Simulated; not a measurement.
## ScF3: the effect of functional

The system is ScF3.

```
CELL_PARAMETERS angstrom
3.98552 0.00000 0.00000
0.00000 3.98552 0.00000
0.00000 0.00000 3.98552
ATOMIC_POSITIONS crystal
Sc 0.00000 0.00000 0.00000
F 0.00000 0.00000 0.50000
F 0.00000 0.50000 0.00000
F 0.50000 0.00000 0.00000
```

The cell isn't the ideal one: volume scaled by 0.98.

Alike in all runs:

```yaml
Program: an electronic-structure code
Task: single point
Potentials_or_basis: all-electron LAPW, scalar-relativistic
Cutoff: 360 eV (chosen from the basis error)
Basis_error_allowed: 0.002 eV/atom
k_mesh: 7 × 7 × 7
Occupations: fermi-dirac, width 0.05 eV
Spin: no spin polarisation
```

```tsv
functional	gap on the mesh (eV)	pressure (GPa)
LDA	6.34	-0.9
PBEsol	6.43	2.7
r2SCAN	?	?
```

Task: What does the run with functional r2SCAN give?

Result: gap on the mesh 7.20 eV; pressure 3.5 GPa.

Caveats: an odd mesh through Γ misses points on the zone boundary, where band edges often lie.

Wall time of the runs with 4 atoms in the input: LDA single point, 8.2 s; PBEsol single point, 8.2 s; r2SCAN single point, 11 s. They ran on 2 threads of Arm Neoverse V1. The times give a sense of scale, and aren't a controlled comparison. The hosts were shared, so the times are rough. The program was a development build.
